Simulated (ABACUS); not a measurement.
# ZnSe (Stilleite) (F-43m) in ABACUS: notebook

The runs below take ZnSe (Stilleite) through band structure, equation of state, with BLYP.

Everything below comes from runs of ABACUS 3.10.1. Logs are shortened: lines on timing, memory, paths and dates and some standing lists are left out, and cuts for length are marked.

**Measured values to compare with.**

From “Alloy Disordering Effects on the Thermal Conductivity and Energy Gap Temperature Dependence of Cd1−xZnxSe Ternary Crystals Grown by the Bridgman Method”, 2023, pmc:10253836, for a bulk crystal of ZnSe at 300 K: band gap 2.695 ± 0.003 eV (an exciton energy, a little under the gap).

The results are compared with them further down.

## (1) Starting point

Symmetry: F-43m, No. 216, cubic system. The conventional cell has a = 5.668 Å, b = 5.668 Å, c = 5.668 Å, α = 90.00°, β = 90.00°, γ = 90.00°. Se (site symmetry -43m) is surrounded by 4 Zn at 2.45 Å. Around Zn (site symmetry -43m) lie 4 Se at 2.45 Å.

## (2) Band structure, BLYP

INPUT reads:

```
INPUT_PARAMETERS
suffix              ZnSe
calculation         nscf
basis_type          lcao
pseudo_dir          ./
orbital_dir         ./
symmetry            -1
dft_functional      GGA_X_B88+GGA_C_LYP
ecutwfc             100.0
pseudo_rcut         10
nspin               1
nbands              28
ks_solver           genelpa
smearing_method     fd
smearing_sigma      0.00367493
scf_thr             1e-07
scf_nmax            100
mixing_type         broyden
mixing_beta         0.7
init_chg            file
out_band            1
```

STRU reads:

```
ATOMIC_SPECIES
Se 78.9710 Se.upf
Zn 65.3800 Zn.upf

NUMERICAL_ORBITAL
Se_confined-atom_7au_2s2p2d.orb
Zn_confined-atom_7au_3s2p2d1f.orb

LATTICE_CONSTANT
1.8897261246

LATTICE_VECTORS
0.0000000000 2.8338000000 2.8338000000
2.8338000000 0.0000000000 2.8338000000
2.8338000000 2.8338000000 0.0000000000

ATOMIC_POSITIONS
Direct

Se
0.0
1
0.2500000000 0.2500000000 0.2500000000 1 1 1

Zn
0.0
1
0.0000000000 0.0000000000 0.0000000000 1 1 1
```

KPT reads:

```
K_POINTS
12
Line
0.00000000 0.00000000 0.00000000 10 // G
0.50000000 0.00000000 0.50000000 10 // X
0.50000000 0.25000000 0.75000000 10 // W
0.37500000 0.37500000 0.75000000 10 // K
0.00000000 0.00000000 0.00000000 10 // G
0.50000000 0.50000000 0.50000000 10 // L
0.62500000 0.25000000 0.62500000 10 // U
0.50000000 0.25000000 0.75000000 10 // W
0.50000000 0.50000000 0.50000000 10 // L
0.37500000 0.37500000 0.75000000 1 // K
0.62500000 0.25000000 0.62500000 10 // U
0.50000000 0.00000000 0.50000000 1 // X
```

Potentials or basis: unnamed-code NC PBE, DZP LCAO (the cutoffs set its grid).

On the command line:

```console
OMP_NUM_THREADS=1 mpirun -np 4 abacus > log
```

running log:

```text
[... set-up lines left out ...]
 LCAO ALGORITHM --------------- ION=   1  ELEC=   1--------------------------------
[... levels at 102 k points of this process ...]

 Density error is 0.00000000000
----------------------------------------------------------
     Energy           Rydberg                 eV
----------------------------------------------------------
 E_KohnSham     -660.0369932399      -8980.2639988503
 E_KS(sigma->0) -660.0369932336      -8980.2639987640
 E_Harris       -660.0369932399      -8980.2639988503
 E_band         -72.2015790517       -982.3528797010
 E_one_elec     -488.4591633794      -6645.8278622730
 E_Hartree      249.9901757007       3401.2908335507
 E_xc           -92.8248758592       -1262.9472278271
 E_Ewald        -328.7431296894      -4472.7797421283
 E_entropy(-TS) -0.0000000127        -0.0000001725
 E_descf        0.0000000000         0.0000000000
 E_exx          0.0000000000         0.0000000000
 E_Fermi        0.6936686892         9.4378466974
----------------------------------------------------------

 charge density convergence is achieved
 final etot is -8980.2639989 eV
 EFERMI = 9.4378466974 eV

 STATE ENERGY(eV) AND OCCUPATIONS    NSPIN == 1
 1/102 kpoint (Cartesian) = 0.0000 0.0000 0.0000 (1274 pws)
       1       -116.759      0.0196078
       2       -70.7339      0.0196078
       3       -70.7339      0.0196078
       4       -70.7339      0.0196078
       5       -37.8144      0.0196078
       6       -37.8144      0.0196078
[... 20 lines left out ...]
      27        24.5524        0.00000
      28        24.5524        0.00000

 2/102 kpoint (Cartesian) = 0.0000 0.017644 0.0000 (1281 pws)
       1       -116.759      0.0196078
       2       -70.7339      0.0196078
       3       -70.7339      0.0196078
       4       -70.7339      0.0196078
       5       -37.8144      0.0196078
       6       -37.8144      0.0196078
[... 20 lines left out ...]
      27        24.6171        0.00000
      28        24.8813        0.00000

 3/102 kpoint (Cartesian) = 0.0000 0.035288 0.0000 (1283 pws)
       1       -116.759      0.0196078
       2       -70.7339      0.0196078
       3       -70.7339      0.0196078
       4       -70.7339      0.0196078
       5       -37.8144      0.0196078
       6       -37.8144      0.0196078
[... 20 lines left out ...]
      27        24.8235        0.00000
      28        25.6210        0.00000

 4/102 kpoint (Cartesian) = 0.0000 0.052932 0.0000 (1290 pws)
       1       -116.759      0.0196078
       2       -70.7339      0.0196078
       3       -70.7339      0.0196078
       4       -70.7339      0.0196078
       5       -37.8145      0.0196078
       6       -37.8144      0.0196078
[... 20 lines left out ...]
      27        25.1954        0.00000
      28        26.4618        0.00000

 5/102 kpoint (Cartesian) = 0.0000 0.070577 0.0000 (1298 pws)
       1       -116.759      0.0196078
       2       -70.7339      0.0196078
       3       -70.7339      0.0196078
       4       -70.7339      0.0196078
       5       -37.8145      0.0196078
       6       -37.8143      0.0196078
[... 20 lines left out ...]
      27        25.7371        0.00000
      28        27.3023        0.00000

 6/102 kpoint (Cartesian) = 0.0000 0.088221 0.0000 (1303 pws)
       1       -116.759      0.0196078
       2       -70.7339      0.0196078
       3       -70.7339      0.0196078
       4       -70.7339      0.0196078
       5       -37.8145      0.0196078
       6       -37.8142      0.0196078
[... 20 lines left out ...]
      27        26.3660        0.00000
      28        28.1715        0.00000

[... levels at 96 further k points ...]

 --------------------------------------------
 !FINAL_ETOT_IS -8980.263998850261 eV
 --------------------------------------------

 Output bands in file: OUT.ZnSe/BANDS_1.dat
```

stdout:

```text
[... set-up lines left out ...]

 UNIFORM GRID DIM        : 50 * 50 * 50
 UNIFORM GRID DIM(BIG)   : 10 * 10 * 10
func,idGGA_X_B88 106
func,idGGA_C_LYP 131
 ---------------------------------------------------------
 ---------------------------------------------------------
 SPIN    KPOINTS         PROCESSORS  THREADS     NBASE
 1       102             4           4           44
 ---------------------------------------------------------
 Use Systematically Improvable Atomic bases
 ---------------------------------------------------------
 ELEMENT ORBITALS        NBASE       NATOM       XC
 Se      2s2p2d-7au      18          1
 Zn      3s2p2d1f-7au    26          1
 ---------------------------------------------------------
 Initial plane wave basis and FFT box
 ---------------------------------------------------------
 -------------------------------------------
 NONSELF-CONSISTENT :
 -------------------------------------------
 START CHARGE      : file
 ITER       ETOT/eV          EDIFF/eV         DRHO     TIME/s
 GE1     -8.98026400e+03   0.00000000e+00   0.0000e+00   0.64
```

Run time: 1.4 s. Hardware: 4 MPI ranks of Intel Xeon Platinum 8259CL at 2.50GHz (Skylake/Cascade Lake), shared host; peak memory 0.44 GiB.

What came out:

| Item | Value |
| --- | --- |
| Band gap along the path | 1.35 eV, direct |

Levels at the corners of the path, in eV from the Fermi level:
| point | band 15 | band 16 | band 17 | band 18 | band 19 | band 20 | band 21 | band 22 |
| --- | --- | --- | --- | --- | --- | --- | --- | --- |
| Γ | -6.92 | -0.70 | -0.70 | -0.70 | 0.64 | 5.22 | 5.22 | 5.22 |
| X | -6.73 | -5.48 | -2.85 | -2.85 | 2.79 | 2.82 | 10.27 | 10.68 |
| W | -6.62 | -5.42 | -3.40 | -3.29 | 4.74 | 5.24 | 6.59 | 7.43 |
| K | -6.65 | -5.44 | -3.71 | -2.47 | 3.13 | 5.11 | 8.68 | 8.75 |
| Γ | -6.92 | -0.70 | -0.70 | -0.70 | 0.64 | 5.22 | 5.22 | 5.22 |
| L | -6.75 | -5.90 | -1.56 | -1.56 | 1.85 | 5.85 | 5.85 | 8.75 |
| U | -6.65 | -5.44 | -3.71 | -2.47 | 3.13 | 5.11 | 8.68 | 8.75 |
| W | -6.62 | -5.42 | -3.40 | -3.29 | 4.74 | 5.24 | 6.59 | 7.43 |
| L | -6.75 | -5.90 | -1.56 | -1.56 | 1.85 | 5.85 | 5.85 | 8.75 |
| K | -6.65 | -5.44 | -3.71 | -2.47 | 3.13 | 5.11 | 8.68 | 8.75 |
| U | -6.65 | -5.44 | -3.71 | -2.47 | 3.13 | 5.11 | 8.68 | 8.75 |
| X | -6.73 | -5.48 | -2.85 | -2.85 | 2.79 | 2.82 | 10.27 | 10.68 |

Caveat: the atomic orbitals were generated for these runs and aren't a published set; the density is read from an earlier self-consistent run, whose mesh may be coarse; the potentials were made for another functional, which shifts forces and pressure; the basis of atomic orbitals isn't converged, which shifts pressures, moduli and gaps.

## (3) Equation of state, BLYP, 21.39 Å³/atom (volume scaled by 0.94)

INPUT reads:

```
INPUT_PARAMETERS
suffix              ZnSe
calculation         scf
basis_type          lcao
pseudo_dir          ./
orbital_dir         ./
symmetry            1
dft_functional      GGA_X_B88+GGA_C_LYP
ecutwfc             100
pseudo_rcut         10
nspin               1
nbands              22
ks_solver           genelpa
smearing_method     fd
smearing_sigma      0.00367493
scf_thr             1e-07
scf_nmax            100
mixing_type         broyden
mixing_beta         0.7
cal_force           1
cal_stress          1
out_mul             1
```

STRU reads:

```
ATOMIC_SPECIES
Se 78.9710 Se.upf
Zn 65.3800 Zn.upf

NUMERICAL_ORBITAL
Se_confined-atom_7au_2s2p2d.orb
Zn_confined-atom_7au_3s2p2d1f.orb

LATTICE_CONSTANT
1.8897261246

LATTICE_VECTORS
0.0000000000 2.7759511149 2.7759511149
2.7759511149 0.0000000000 2.7759511149
2.7759511149 2.7759511149 0.0000000000

ATOMIC_POSITIONS
Direct

Se
0.0
1
0.7500000000 0.7500000000 0.7500000000 1 1 1

Zn
0.0
1
0.0000000000 0.0000000000 0.0000000000 1 1 1
```

KPT reads:

```
K_POINTS
0
Gamma
7 7 7 0 0 0
```

Potentials or basis: unnamed-code NC PBE, DZP LCAO (the cutoffs set its grid).

On the command line:

```console
OMP_NUM_THREADS=1 mpirun -np 4 abacus > log
```

Run time: 5.8 s. Hardware: 4 MPI ranks of Intel Xeon Platinum 8259CL at 2.50GHz (Skylake/Cascade Lake), shared host; peak memory 0.44 GiB.

It converged, with:

| Item | Value |
| --- | --- |
| Free energy | -8979.8810 eV |
| Pressure | 11.2 GPa |
| Band gap on the k mesh | 1.62 eV, direct |
| Mulliken charges | Se -0.18; Zn +0.18 e |

Caveat: the atomic orbitals were generated for these runs and aren't a published set; Mulliken charges move with the basis; the potentials were made for another functional, which shifts forces and pressure; the basis of atomic orbitals isn't converged, which shifts pressures, moduli and gaps.

## (4) Equation of state, BLYP, 22.30 Å³/atom (volume scaled by 0.98)

INPUT is that of step 3.

STRU: that of step 3 with these lines changed.

```diff
@@ -12,5 +12,5 @@
 LATTICE_VECTORS
-0.0000000000 2.7759511149 2.7759511149
-2.7759511149 0.0000000000 2.7759511149
-2.7759511149 2.7759511149 0.0000000000
+0.0000000000 2.8147806350 2.8147806350
+2.8147806350 0.0000000000 2.8147806350
+2.8147806350 2.8147806350 0.0000000000
```

KPT is that of step 3.

On the command line:

```console
OMP_NUM_THREADS=1 mpirun -np 4 abacus > log
```

Run time: 5.6 s. Hardware: 4 MPI ranks of Intel Xeon Platinum 8259CL at 2.50GHz (Skylake/Cascade Lake), shared host; peak memory 0.44 GiB.

Results (log left out):

```
Free energy            : -8979.9865 eV
Pressure               : 7.5 GPa
Band gap on the k mesh : 1.44 eV, direct
Mulliken charges       : Se -0.21; Zn +0.21 e
```

Caveat: the atomic orbitals were generated for these runs and aren't a published set; Mulliken charges move with the basis; the potentials were made for another functional, which shifts forces and pressure; the basis of atomic orbitals isn't converged, which shifts pressures, moduli and gaps.

## (5) Equation of state, BLYP, 23.21 Å³/atom (volume scaled by 1.02)

INPUT is that of step 4.

STRU: that of step 4 with these lines changed.

```diff
@@ -12,5 +12,5 @@
 LATTICE_VECTORS
-0.0000000000 2.8147806350 2.8147806350
-2.8147806350 0.0000000000 2.8147806350
-2.8147806350 2.8147806350 0.0000000000
+0.0000000000 2.8525674344 2.8525674344
+2.8525674344 0.0000000000 2.8525674344
+2.8525674344 2.8525674344 0.0000000000
```

KPT is that of step 4.

On the command line:

```console
OMP_NUM_THREADS=1 mpirun -np 4 abacus > log
```

Run time: 6.6 s. Hardware: 4 MPI ranks of Intel Xeon Platinum 8259CL at 2.50GHz (Skylake/Cascade Lake), shared host; peak memory 0.44 GiB.

Results (log left out):

```
Free energy            : -8980.0534 eV
Pressure               : 4.4 GPa
Band gap on the k mesh : 1.26 eV, direct
Mulliken charges       : Se -0.25; Zn +0.25 e
```

Caveat: the atomic orbitals were generated for these runs and aren't a published set; Mulliken charges move with the basis; the potentials were made for another functional, which shifts forces and pressure; the basis of atomic orbitals isn't converged, which shifts pressures, moduli and gaps.

## (6) Equation of state, BLYP, 24.12 Å³/atom (volume scaled by 1.06)

INPUT is that of step 5.

STRU: that of step 5 with these lines changed.

```diff
@@ -12,5 +12,5 @@
 LATTICE_VECTORS
-0.0000000000 2.8525674344 2.8525674344
-2.8525674344 0.0000000000 2.8525674344
-2.8525674344 2.8525674344 0.0000000000
+0.0000000000 2.8893788162 2.8893788162
+2.8893788162 0.0000000000 2.8893788162
+2.8893788162 2.8893788162 0.0000000000
```

KPT is that of step 5.

Potentials or basis: unnamed-code NC PBE, DZP LCAO (the cutoffs set its grid).

On the command line:

```console
OMP_NUM_THREADS=1 mpirun -np 4 abacus > log
```

Wall time 6.2 s (4 MPI ranks of Intel Xeon Platinum 8259CL at 2.50GHz (Skylake/Cascade Lake), shared host); peak memory 0.44 GiB.

The run converged. Its results:

```
Free energy            : -8980.0893 eV
Pressure               : 2.0 GPa
Band gap on the k mesh : 1.10 eV, direct
Mulliken charges       : Se -0.28; Zn +0.28 e
```

Caveat: the atomic orbitals were generated for these runs and aren't a published set; Mulliken charges move with the basis; the potentials were made for another functional, which shifts forces and pressure; the basis of atomic orbitals isn't converged, which shifts pressures, moduli and gaps.

## (7) Equation of state, BLYP

Potentials or basis: unnamed-code NC PBE, DZP LCAO (the cutoffs set its grid).

This step only gathers the single runs of the series.

Results:

| Item | Value |
| --- | --- |
| Equilibrium volume | 25.04 Å³/atom (rough: see the caveat) |
| Bulk modulus | 49 GPa (rough) |

Energy against volume, from the lowest point:
```csv
volume (Å³/atom),energy (meV/atom)
21.391,104.14
22.301,51.40
23.212,17.95
24.122,0.00
```

Caveat: the atomic orbitals were generated for these runs and aren't a published set; the minimum lies near or beyond the end of the volumes run; the potentials were made for another functional, which shifts forces and pressure; the basis of atomic orbitals isn't converged, which shifts pressures, moduli and gaps.

## (8) Comparison with measurements

Step 2. A measured gap of ZnSe is 2.695 eV (an exciton energy, a little under the gap; 300 K; “Alloy Disordering Effects on the Thermal Conductivity and Energy Gap Temperature Dependence of Cd1−xZnxSe Ternary Crystals Grown by the Bridgman Method”, 2023, pmc:10253836); the calculated 1.35 eV misses it by -1.35 eV. Spin-orbit coupling on Se is left out. The value is that of BLYP in an atomic basis (unnamed-code NC PBE, DZP LCAO (the cutoffs set its grid)), whose error adds to the functional's,, without temperature or zero-point motion. Semilocal functionals fall short of measured gaps as a rule.
